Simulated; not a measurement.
**Li in SnF₃**

The calculation used DFT r2SCAN, scalar-relativistic, plane waves, PAW.

Settings: cutoff 500 eV, Γ-centred mesh 4×4×4 on the computed 8-atom cell, Gaussian smearing of 0.02 eV; no spin polarisation for the host; each changed cell takes a mesh and smearing chosen by its own gap and starts from the host's moments or customary ones, or runs without spin. Cells and atoms are relaxed to the nearest stationary point that keeps the symmetry of their start (forces under 0.02 to 0.04 eV/Å, stress under 0.1 to 0.2 GPa); energies are at zero smearing, without zero-point or thermal terms.

Relaxed host (gap on the mesh 3.39 eV):

```
Sn F
1.0
     0.00000    4.35228    4.35228
     4.35228    0.00000    4.35228
     4.35228    4.35228    0.00000
Sn F
2 6
Cartesian
  0.0000 0.0000 0.0000
  4.3523 4.3523 4.3523
  2.3738 4.3523 4.3523
  4.3523 2.3738 4.3523
  6.3308 4.3523 4.3523
  4.3523 6.3308 4.3523
  4.3523 4.3523 2.3738
  4.3523 4.3523 6.3308
```

Cases: (1) 2 Li in a 1×1×1 repeat of the cell, at (0.250 0.250 0.250), (0.750 0.750 0.750) in fractions of that repeat, 3.08 Å from the nearest atom of the relaxed host.

Problem. Give the energy per Li taken from Li metal (negative: uptake is favourable), the mean voltage, the swelling and the final surroundings.

Solution.
| case | formula | energy per Li (eV) | mean voltage (V) | ΔV (%) | principal strains (%) | nearest host atoms of the first Li | gap (eV) |
| --- | --- | --- | --- | --- | --- | --- | --- |
| 1 | LiSnF3 | -0.39 | 0.39 | +20.0 | +6.3 +6.3 +6.3 | 12 (F) from 3.27 Å | 0.99 |

Each ion keeps what symmetry its start has, so a lower place off a symmetric site can be missed, above all for H.

Voltages count 1 electron per Li and hold for the ions inside the host, not for its break-up into other phases.

Relaxed structure of case 1:

```cif
data_structure
_symmetry_space_group_name_H-M 'Pm-3m'
_symmetry_Int_Tables_number 221
_cell_length_a 4.6250
_cell_length_b 4.6250
_cell_length_c 4.6250
_cell_angle_alpha 90.000
_cell_angle_beta 90.000
_cell_angle_gamma 90.000
_cell_volume 98.93
loop_
_atom_site_label
_atom_site_type_symbol
_atom_site_symmetry_multiplicity
_atom_site_Wyckoff_symbol
_atom_site_fract_x
_atom_site_fract_y
_atom_site_fract_z
_atom_site_occupancy
Sn1 Sn 1 a 0.00000 0.00000 0.00000 1
F1 F 3 d 0.50000 0.00000 0.00000 1
Li1 Li 1 b 0.50000 0.50000 0.50000 1
```

Cost: 3 runs of about 2.4 core-minutes in all, on Arm Neoverse V1 (shared hosts).